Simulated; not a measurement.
**GeSe2 (I-42d), random displacements**

All numbers below come from an electronic-structure code, DFT PBE, scalar-relativistic, plane waves, PAW. The runs took a 420 eV cutoff, a Γ-centred 6×6×6 mesh and Gaussian smearing (0.05 eV). No spin polarisation. Energies are free energies at this smearing, counted from the undisturbed cell; pressure is positive in compression.

Reference structure (as given, not relaxed at this level; this form isn't the usual structure):

```xyz
6
Lattice="-2.9683 2.9683 4.7857 2.9683 -2.9683 4.7857 2.9683 2.9683 -4.7857" Properties=species:S:1:pos:R:3 pbc="T T T"
Ge    0.0000    2.9683    2.3928
Ge    0.0000    0.0000    0.0000
Se    1.4842    1.5557    3.5892
Se    1.5557   -1.4842    5.9821
Se    1.4127    4.4525    1.1964
Se    1.4842    1.4127   -1.1964
```

After a displacement of all atoms with no net shift, the run gives ΔE = 94.1 meV/atom; stress (xx, yy, zz, yz, xz, xy; compression positive) (5.37, 5.60, 3.89, -2.58, -0.50, -1.81) GPa; gap on the mesh 1.68 eV.

```tsv
atom	Fx (eV/Å)	Fy	Fz
Ge1	-1.423	-1.221	0.100
Ge2	-1.643	2.034	-1.228
Se3	0.784	-0.911	0.424
Se4	0.209	-0.220	0.179
Se5	2.972	-0.020	-0.203
Se6	-0.899	0.338	0.728
```

(1) Which displacements (Å, in the unstrained cell) and strain were applied?

Answers

(1)
| atom | ux | uy | uz |
| --- | --- | --- | --- |
| Ge1 | 0.00 | 0.05 | 0.03 |
| Ge2 | 0.12 | -0.08 | 0.07 |
| Se3 | -0.09 | 0.10 | 0.04 |
| Se4 | 0.04 | 0.04 | -0.07 |
| Se5 | -0.12 | -0.13 | -0.04 |
| Se6 | 0.05 | 0.02 | -0.04 |
The cell is not strained.

Cost: 1 run of about 1.2 core-minutes, on Arm Neoverse V2 (shared hosts).